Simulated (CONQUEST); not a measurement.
Write the native input for CONQUEST 1.3 that does the following.

```yaml
Task: single point
Functional: PBE
Potentials_or_basis: PseudoDojo NC PBE, DZP, grid cutoff 120 Ha
k_mesh: 9 × 9 × 3
Occupations: fermi-dirac, width 0.05 eV
Spin: no spin polarisation
Solver: diagonalisation
SCF_tolerance: 1e-06
```

The system is Al2Ru.

```
Ru Al
1.0
     3.12084    0.00000    0.00000
     0.00000    3.12084    0.00000
     0.00000    0.00000    8.44361
Ru Al
2 4
Direct
  0.49523 0.50806 0.50675
  0.99523 0.00806 0.00675
  0.49778 0.49898 0.84073
  0.99778 0.99898 0.34073
  0.48455 0.49769 0.15796
  0.98455 0.99769 0.65796
```

The cell comes from a database or a generator and needn't be the stable form of this composition.

The cell isn't the ideal one: atoms moved at random, drawn with an rms of 0.05 Å.

The input as run:

Conquest_input

```
IO.Title Al2Ru
IO.Coordinates coords.dat
IO.FractionalAtomicCoords T
IO.Iprint 2
IO.Iprint_init 1
General.NumberOfSpecies 2
General.PseudopotentialType hamann
AtomMove.TypeOfRun static
AtomMove.FullStress T
Grid.GridCutoff 120
DM.SolutionMethod diagon
Diag.MPMesh T
Diag.GammaCentred T
Diag.MPMeshX 9
Diag.MPMeshY 9
Diag.MPMeshZ 3
Diag.kT 0.00183747
minE.SCTolerance 1e-6
SC.MaxIters 100
IO.AtomChargeOutput T
%block ChemicalSpeciesLabel
1 101.070 Ru
2 26.980 Al
%endblock
```

coords.dat

```
    5.8975390015     0.0000000000     0.0000000000
    0.0000000000     5.8975390015     0.0000000000
    0.0000000000     0.0000000000    15.9561126330
6
  0.4952350000   0.5080570000   0.5067530000 1 T T T
  0.9952350000   0.0080570000   0.0067530000 1 T T T
  0.4977785000   0.4989795000   0.8407305000 2 T T T
  0.9977785000   0.9989795000   0.3407305000 2 T T T
  0.4845480000   0.4976890000   0.1579640000 2 T T T
  0.9845480000   0.9976890000   0.6579640000 2 T T T
```

Potentials or basis: PseudoDojo NC PBE, DZP, grid cutoff 120 Ha.

Run with:

```console
$ OMP_NUM_THREADS=1 Conquest
```

Results of the run:

The pressure is 5.1 GPa and the largest force is 0.661 eV/Å. The band gap on the k mesh is none (metal or under the smearing width) and the mulliken charges are Ru -0.56; Al +0.34, +0.21 e.

Caveat: Mulliken charges move with the basis; the box holds several primitive cells, so bands are folded and the points are those of the box's own zone; the basis of atomic orbitals isn't converged, which shifts pressures, moduli and gaps.

It took 2.5 min on 1 thread of Intel(R) Xeon(R) Platinum 8488C (Sapphire Rapids), with other jobs on the host, peak memory 1.3 GiB.
